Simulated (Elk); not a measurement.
**Density of states of EuSe**

```
CELL_PARAMETERS angstrom
0.00000 3.06437 3.06437
3.06437 0.00000 3.06437
3.06437 3.06437 0.00000
ATOMIC_POSITIONS crystal
Eu 0.00000 0.00000 0.00000
Se 0.50000 0.50000 0.50000
```

The cell is the one relaxed in the Materials Project (mp-21009), not relaxed further here; entries there can be hypothetical.

Where the f shell is localised, expect the real compound to differ from this run without U.

Runs of this kind can end on a higher state of the open shell or of the magnetic order, so this needn't be the ground state of the method.

No spin–orbit coupling, which matters for the heavy atoms here.

All numbers below come from DFT, PBE, all-electron APW+lo, Dirac cores, scalar-relativistic bands in Elk 11.2.3 with local patches.

Numerical set-up: a Γ-centred 8×8×8 k mesh, Fermi–Dirac smearing of 0.0544 eV, R·Kmax = 8 on the mean sphere radius, lmax = 10, spin-polarised from start moments Eu1 up, ending with a cell moment of 7.00 μB; no run of a second program bears this one out, and levels, gaps and moments can depend on Elk's basis and start.

States per eV and cell, averaged over 0.6 eV, from -5.5 to 3.5 eV, with energies (bin centres) from the Fermi level; empty bins are left out. The partial columns, the largest 4 alone, are parts inside the muffin-tin spheres by angular momentum, or the part between the spheres (interstitial), summed over atoms of an element and both spins.

| E (eV) | spin-up | spin-down | Eu f | interstitial | Se p | Eu d |
| --- | --- | --- | --- | --- | --- | --- |
| -5.3 | 0.01 | 0.00 | 0.00 | 0.00 | 0.00 | 0.00 |
| -4.8 | 0.42 | 0.14 | 0.00 | 0.28 | 0.23 | 0.02 |
| -4.2 | 1.00 | 0.94 | 0.01 | 0.91 | 0.83 | 0.07 |
| -3.6 | 1.28 | 0.96 | 0.02 | 0.93 | 1.07 | 0.13 |
| -3.0 | 2.15 | 2.43 | 0.08 | 1.72 | 2.37 | 0.29 |
| -2.4 | 0.32 | 0.70 | 0.03 | 0.36 | 0.57 | 0.04 |
| -1.9 | 0.00 | 0.02 | 0.00 | 0.01 | 0.01 | 0.00 |
| -0.7 | 5.59 | 0.00 | 5.33 | 0.19 | 0.01 | 0.04 |
| -0.1 | 6.55 | 0.00 | 6.28 | 0.18 | 0.03 | 0.04 |
| 0.5 | 0.22 | 0.09 | 0.06 | 0.14 | 0.02 | 0.08 |
| 1.0 | 0.46 | 0.26 | 0.06 | 0.37 | 0.04 | 0.22 |
| 1.6 | 0.74 | 0.55 | 0.07 | 0.67 | 0.07 | 0.40 |
| 2.2 | 0.78 | 0.78 | 0.09 | 0.80 | 0.08 | 0.47 |
| 2.8 | 1.20 | 0.65 | 0.10 | 0.82 | 0.09 | 0.67 |
| 3.3 | 1.86 | 1.64 | 0.52 | 1.30 | 0.16 | 1.23 |

Which of the resolved shells contributes most within 0.3 eV of the Fermi level?

Eu f, with 94 % of all states there; Eu d follows with 1 %.

Where is the centre of the filled Eu f states between -15 eV and the top of the filled states?

-0.43 eV from the Fermi level.

The Elk run behind this (2 atoms in its input) needed 2.2 min on one thread (processor not recorded).
